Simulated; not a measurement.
## Does relaxation matter for the field gradients of SiO2 with an Si vacancy?

Start: a supercell of SiO2 (quartz type, P3_121) built from an entry of the Crystallography Open Database (COD), with all atoms left at the host's positions.

```xyz
53
Lattice="7.3737 4.2572 0.0000 -7.3737 4.2572 0.0000 0.0000 0.0000 10.8182" Properties=species:S:1:pos:R:3 pbc="T T T"
Si   -4.7669    4.2572    7.2121
Si    0.1489    4.2572    1.8030
Si    0.1489    4.2572    7.2121
Si    5.0647    4.2572    1.8030
Si    5.0647    4.2572    7.2121
Si   -1.3034    2.2576    3.6061
Si   -1.3034    2.2576    9.0152
Si    3.6124    2.2576    3.6061
Si    3.6124    2.2576    9.0152
Si    1.1545    6.5148    3.6061
Si    1.1545    6.5148    9.0152
Si    1.1545    1.9996    0.0000
Si    1.1545    1.9996    5.4091
Si   -1.3034    6.2568    0.0000
Si   -1.3034    6.2568    5.4091
Si    3.6124    6.2568    0.0000
Si    3.6124    6.2568    5.4091
O    -0.2994    1.7633    4.7654
O    -0.2994    1.7633   10.1745
O    -2.7573    6.0205    4.7654
O    -2.7573    6.0205   10.1745
O     2.1585    6.0205    4.7654
O     2.1585    6.0205   10.1745
O     1.0805    3.1163    1.1594
O     1.0805    3.1163    6.5685
O    -1.3774    7.3735    1.1594
O    -1.3774    7.3735    6.5685
O    -3.8353    3.1163    1.1594
O    -3.8353    3.1163    6.5685
O    -0.7811    3.6348    2.9624
O    -0.7811    3.6348    8.3715
O     4.1347    3.6348    2.9624
O     4.1347    3.6348    8.3715
O    -5.6969    3.6348    2.9624
O    -5.6969    3.6348    8.3715
O    -5.6969    4.8796    0.6437
O    -5.6969    4.8796    6.0528
O    -0.7811    4.8796    0.6437
O    -0.7811    4.8796    6.0528
O     4.1347    4.8796    0.6437
O     4.1347    4.8796    6.0528
O     2.1585    2.4939    4.2497
O     2.1585    2.4939    9.6588
O    -0.2994    6.7511    4.2497
O    -0.2994    6.7511    9.6588
O    -2.7573    2.4939    4.2497
O    -2.7573    2.4939    9.6588
O    -3.8353    5.3981    2.4467
O    -3.8353    5.3981    7.8558
O     1.0805    5.3981    2.4467
O     1.0805    5.3981    7.8558
O    -1.3774    1.1409    2.4467
O    -1.3774    1.1409    7.8558
```

Atom numbers follow the list; atoms alike are taken as one site, whose name carries the number of the first.

The numbers come from a DFT calculation (PBE, plane waves and PAW, scalar-relativistic, collinear spin, 420 eV cutoff, Γ-centred 3×3×2 k-points, Fermi–Dirac smearing 0.01 eV, cell charge -2). Start moments as typed (μB): 0 0 0 0 0 0 0 0 0 0 0 0 0 0 0 0 0 0 0 0 0 0 0 0 0 0 0 0.5 0 0 0 0 0 0.5 0 0.5 0 0 0 0 0 0 0 0 0 0 0 0.5 0 0 0 0 0 by atom.

The largest force at the start is 3.7 eV/Å. Relaxing the ions at fixed cell moves them by 0.588 Å at most (atom 28, O) and 0.150 Å rms.

| site | atom | moved (Å) | first shell before | first shell after | V_zz before (10²¹ V/m²) | η before |
| --- | --- | --- | --- | --- | --- | --- |
| Si3 | 3 | 0.038 | 4 O at 1.61 Å | 4 O at 1.63 Å | 0.82 | 0.58 |
| Si4 | 4 | 0.001 | 4 O at 1.61 Å | 4 O at 1.63 Å | 0.87 | 0.21 |
| Si6 | 6 | 0.062 | 4 O at 1.61 Å | 4 O at 1.61–1.64 Å | 0.90 | 0.61 |
| Si8 | 8 | 0.186 | 4 O at 1.61 Å | 4 O at 1.59–1.67 Å | -2.90 | 0.66 |
| Si9 | 9 | 0.043 | 4 O at 1.61 Å | 4 O at 1.61–1.64 Å | 0.93 | 0.72 |
| O19 | 19 | 0.044 | 2 Si at 1.61 Å, angle 144° | 2 Si at 1.61–1.65 Å, angle 148° | 8.46 | 0.25 |
| O24 | 24 | 0.078 | 2 Si at 1.61 Å, angle 144° | 2 Si at 1.61–1.64 Å, angle 144° | 8.73 | 0.24 |
| O28 | 28 | 0.588 | 1 Si at 1.61 Å | 1 Si at 1.59 Å | 11.66 | 0.78 |
| O32 | 32 | 0.239 | 2 Si at 1.61 Å, angle 144° | 2 Si at 1.63–1.67 Å, angle 126° | 9.23 | 0.14 |
| O34 | 34 | 0.198 | 1 Si at 1.61 Å | 1 Si at 1.59 Å | 11.37 | 0.78 |

**Question.** What are V_zz and η after the relaxation?

**Answer.** 

```tsv
site	atom	V_zz after	η after	change of V_zz
Si3	3	0.75	0.51	-0.07
Si4	4	-1.68	0.11	–
Si6	6	1.24	0.23	+0.34
Si8	8	-4.67	0.25	-1.77
Si9	9	-1.38	0.72	–
O19	19	9.70	0.16	+1.24
O24	24	9.71	0.13	+0.98
O28	28	9.76	0.99	-1.90
O32	32	8.12	0.50	-1.11
O34	34	11.29	0.85	-0.08
```

The largest change of V_zz along a kept axis is on O28, from 11.66 to 9.76. In per cent, |V_zz| changes by -9 to +61 on Si, -16 to +15 on O (all sites that start above 0.5, bar those whose gradient vanishes or changes sign or whose main axis turns by over 40°). Where |V_zz| stays above 0.1 and the axes keep their order, η moves most on Si8, from 0.66 to 0.25. On Si9, Si4 the largest principal value lies along another axis in the second run, so the two V_zz can't be compared directly. The table leaves out 19 of the 29 sites, with |V_zz| up to 9.95; their tensors move by 1.86 at most along any direction. The statements above cover all sites. The host's own positions weren't relaxed first, so part of the change far from the defect can be the host's relaxation.

The defect repeats with the cell of 53 atoms, so it feels its images: sites between two images don't show the values beside a lone defect, and zeros or small values of η there can come from the images' arrangement. O and Si carry a gradient in the pure host already, so the values there aren't the defect's effect alone. A uniform background compensates the cell's charge.
Before: With a gap of 0.2 eV on this mesh, small gradients can still move by 0.1 × 10²¹ V/m² or more as the k-mesh gets denser. The cell keeps the host's lattice, where the PBE pressure is 6 GPa (in a charged cell this depends on the convention for the mean potential). The neighbours have not yet relaxed around the defect (largest force 3.7 eV/Å), so the values at and beside it are those of a strained start, not of the defect in a real crystal.
After: The relaxation keeps the symmetry of the vacancy's site, so distortions that break it, Jahn–Teller ones too, aren't explored. With a gap of 0.4 eV on this mesh, small gradients can still move by 0.1 × 10²¹ V/m² or more as the k-mesh gets denser.

Of two timed runs behind this (inputs of 53 atoms), the shorter took 2.6 min of wall time and the longer 9.7 min, on 4 threads of Intel Xeon Platinum 8175M (Skylake/Cascade Lake). Launch command: `dft run input.yaml --threads 4 --pin off --max-ram 8192MiB --backend cpu --events-out ev --progress --plain --runs-dir out`. The machines were shared, and the program was a development build.
